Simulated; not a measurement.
**RuB2**

The computed numbers are results of PBE with spin–orbit coupling (two-component spinors) in a plane-wave PAW code at 420 eV, Γ-centred 10×6×8 mesh, 0.05 eV Gaussian smearing; PAW files: the program's generated set soft_2.

```cif
data_structure
_symmetry_space_group_name_H-M 'Pmmn:1'
_symmetry_Int_Tables_number 59
_cell_length_a 2.8740
_cell_length_b 4.6559
_cell_length_c 4.0522
_cell_angle_alpha 90.000
_cell_angle_beta 90.000
_cell_angle_gamma 90.000
_cell_volume 54.22
loop_
_atom_site_label
_atom_site_type_symbol
_atom_site_symmetry_multiplicity
_atom_site_Wyckoff_symbol
_atom_site_fract_x
_atom_site_fract_y
_atom_site_fract_z
_atom_site_occupancy
B1 B 4 e 0.00000 0.80474 0.36356 1
Ru1 Ru 2 a 0.00000 0.00000 0.84780 1
```

The chain of runs began from a cell as deposited in COD, expanded in volume.

Question: Which orbitals carry the states at the Fermi level, and how many states are there?

Answer: Within 0.1 eV of it: Ru 4d 63 %, B 2p 33 % (shares among the projected shells). The density of states at the Fermi level is about 1.2 states/eV per cell, averaged over 0.3 eV.

Density of states (tetrahedra, averaged over 0.4 eV; states/eV per cell of 6 atoms; energy in eV from the Fermi level; projections on Löwdin-orthogonalised atomic orbitals, summed over sites):

```
    E  total  Ru 4d  B 2p  B 2s  Ru 5s  Ru 4p
-6.45   2.00   0.89  0.83  0.17   0.07   0.01
-6.05   2.84   1.47  1.10  0.15   0.09   0.01
-5.65   3.42   1.85  1.29  0.15   0.09   0.01
-5.25   3.90   2.14  1.49  0.17   0.06   0.02
-4.85   4.09   2.32  1.51  0.17   0.05   0.02
-4.45   4.31   2.54  1.48  0.18   0.05   0.02
-4.05   4.80   2.81  1.74  0.15   0.05   0.03
-3.65   4.17   2.56  1.45  0.09   0.03   0.02
-3.25   5.53   3.28  1.96  0.14   0.05   0.03
-2.85   3.35   1.96  1.19  0.10   0.04   0.02
-2.45   1.60   0.99  0.54  0.04   0.01   0.01
-2.05   2.24   1.77  0.43  0.02   0.01   0.00
-1.65   2.64   2.16  0.42  0.03   0.01   0.00
-1.25   2.09   1.67  0.36  0.03   0.01   0.00
-0.85   1.19   0.89  0.26  0.02   0.01   0.00
-0.45   1.12   0.82  0.26  0.02   0.01   0.00
-0.05   1.17   0.74  0.37  0.03   0.01   0.00
 0.35   2.57   1.46  0.97  0.09   0.02   0.00
 0.75   2.95   1.78  0.99  0.12   0.03   0.00
 1.15   2.80   1.61  0.97  0.15   0.03   0.00
 1.55   2.30   1.31  0.81  0.13   0.02   0.00
 1.95   1.72   0.90  0.68  0.10   0.02   0.00
 2.35   1.95   0.90  0.88  0.11   0.02   0.00
 2.75   1.54   0.64  0.74  0.11   0.02   0.00
 3.15   1.40   0.52  0.70  0.12   0.02   0.00
 3.55   1.51   0.52  0.76  0.15   0.03   0.00
 3.95   0.80   0.26  0.41  0.08   0.02   0.00
```

Run time: the run behind this (6 atoms in its input, 2 SCF iterations) needed 2.4 min of wall time on 4 threads of Arm Neoverse V2, with a peak memory of 1.7 GiB. Launch command: `dft run input.yaml --threads 4 --pin off --max-ram 7168MiB --backend cpu --events-out ev --progress --plain --runs-dir out`. The host was shared with other jobs. The program was a development build.
